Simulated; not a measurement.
# BaO: stiffness from a series of strains

```
CELL_PARAMETERS angstrom
0.00000 2.75000 2.75000
2.75000 0.00000 2.75000
2.75000 2.75000 0.00000
ATOMIC_POSITIONS crystal
Ba 0.00000 0.00000 0.00000
O 0.50000 0.50000 0.50000
```

Atoms are numbered in the order listed.

The cell is COD entry 5910030, as deposited and not checked against the literature; nothing was relaxed. It differs from other determinations.

Spin–orbit coupling is left out, though it moves levels of the heavy atoms by tenths of an eV or more.

These are results of DFT, PBE, all-electron LAPW, scalar-relativistic, not measurements.

The runs use a Γ-centred 8×8×8 k mesh, Fermi–Dirac smearing of 0.02 eV, basis error target 0.5 meV/atom, no spin polarisation.

The strain is applied along the Cartesian axes of the cell as listed (γ is the engineering shear, twice εxy = εyz = εzx). Fractional coordinates are held (clamped ions).

σ is the change of stress from the unstrained cell, whose pressure is 3.03 GPa (positive in compression); in σ tension is positive, so slopes are stress–strain coefficients at that pressure.

Only quantities that a quadratic follows smoothly over the whole series are listed; rougher ones are left out.

| γ | σxy (GPa) |
| --- | --- |
| -0.0300 | -0.94 |
| -0.0200 | -0.64 |
| -0.0100 | -0.33 |
| 0.0000 | 0.00 |
| 0.0200 | 0.72 |
| 0.0300 | 1.12 |

Fit the series and read off the stiffness at zero strain.

Least-squares fits y = p0 + p1 x + p2 x² to the rows give σxy (GPa): p1 = 34.2, p2 = 99. So C44 (clamped ions) = 34 GPa.

One run, at γ = 0.0100, is withheld. Predict its row.

The fits give 0.35; the run gave 0.35.

Run times: 7 timed runs behind this (inputs of 2 atoms) took 20 to 24 s of wall time each (median 20 s), on one thread of AMD EPYC 7R43 (Zen 3) or Intel Xeon Platinum 8488C (Sapphire Rapids). Launch command of the longest: `dft run input.yaml --threads 1 --pin off --max-ram 3072MiB --backend cpu --events-out ev --progress --plain --runs-dir out`. The hosts were shared, and the program was a development build.
